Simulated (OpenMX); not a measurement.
HgS:

```
Hg S
1.0
     0.00000    2.79076    2.79076
     2.79076    0.00000    2.79076
     2.79076    2.79076    0.00000
Hg S
1 1
Direct
  0.00000 0.00000 0.00000
  0.50000 0.50000 0.50000
```

Measurements of this composition are mostly on another form, of space group No. 152.

| Property | Result |
| --- | --- |
| Program | OpenMX 3.8.5 |
| Task | single point |
| Functional | PBE |
| Potentials or basis | OpenMX 2013 PBE set, Hg8.0-s3p2d2f1, S7.0-s2p2d1f1, grid cutoff 500 Ry |
| k mesh | 9 × 9 × 9 |
| Occupations | fermi-dirac, width 0.05 eV |
| Spin | no spin polarisation |

On this cell: pressure 0.8 GPa; largest force zero by symmetry; band gap on the k mesh none (metal or under the smearing width).

The same run follows on a disturbed copy (atoms moved at random, drawn with an rms of 0.05 Å):

```
Hg S
1.0
     0.00000    2.79076    2.79076
     2.79076    0.00000    2.79076
     2.79076    2.79076    0.00000
Hg S
1 1
Direct
  0.98708 0.00570 0.00066
  0.50421 0.49313 0.50371
```

**Question.** What changes?

**Answer.** The energy (extrapolated to zero smearing) moves by +1.7 meV/atom; pressure 0.9 GPa; largest force 0.110 eV/Å; band gap on the k mesh none (metal or under the smearing width).

Forces in eV/Å, atoms in the order of the input:
```
Hg  -0.042  0.098  0.018
S    0.045 -0.098 -0.021
```

Caveats: the basis of atomic orbitals isn't converged, which shifts pressures, moduli and gaps.

Cost: of two timed runs behind this (PBE single point; inputs of 2 atoms), the shorter took 2.1 min of wall time and the longer 2.3 min, on one thread of Arm Neoverse V2. Launch command: `openmx HgS.dat -nt 1 > HgS.std`. The hosts were shared, so the times are rough.
